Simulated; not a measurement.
Rigid (111) slab of HfN, space group Fm-3m (No. 225):

```xyz
7
Lattice="3.1831 0.0000 0.0000 -1.5915 2.7566 0.0000 0.0000 0.0000 24.7969" Properties=species:S:1:pos:R:3 pbc="T T T"
N     0.0000    1.8378    8.5000
Hf    1.5915    0.9189    9.7995
N     0.0000    0.0000   11.0990
Hf    0.0000    1.8378   12.4134
N     1.5915    0.9189   13.6025
Hf    0.0000    0.0000   15.2365
N     0.0000    1.8378   16.0258
```

Level of theory: DFT PBEsol, scalar-relativistic, plane waves, PAW. Settings: cutoff 420 eV, Γ-centred mesh 9×9×1 on the computed 8-atom cell, Gaussian smearing of 0.10 eV; no spin polarisation. A dipole correction removes the field between periodic images along c.

An adatom of B is held over the places (i/3, j/3) of the 1×1 surface cell, counted from the highest atom (N), and only its height relaxes; one adatom per 8.8 Å². This grid misses the bridge places.

Heights over the highest slab atom in Å:

```
i j=0   j=1   j=2
0  1.42  1.18  1.18
1  1.18  1.18  2.01
2  1.18  1.71  1.18
```

Question: Among these places, where is the adatom most and least stable, and how far apart in energy?

Answer: Lowest at (i, j) = (0, 0); highest at (1, 2), 1.82 eV above. All energies in eV:

```csv
i,j=0,j=1,j=2
0,0.00,0.92,0.92
1,0.92,0.92,1.82
2,0.92,1.69,0.92
```

Spin–orbit coupling is left out, which can shift energies with elements as heavy as these. Spin polarisation was left out, and a magnetic state may lie lower.

Wall time of the runs, where recorded: PBEsol cell relaxation (2 atoms), 10 s on 2 threads of Intel Xeon Platinum 8488C (Sapphire Rapids); PBEsol relaxation (5 runs, 7 to 8 atoms), 16 s to 2.1 min each on 2 threads of Intel Xeon 6975P-C (Granite Rapids). The times give a sense of scale, and aren't a controlled comparison. The hosts were shared, so the times are rough. The program was a development build.
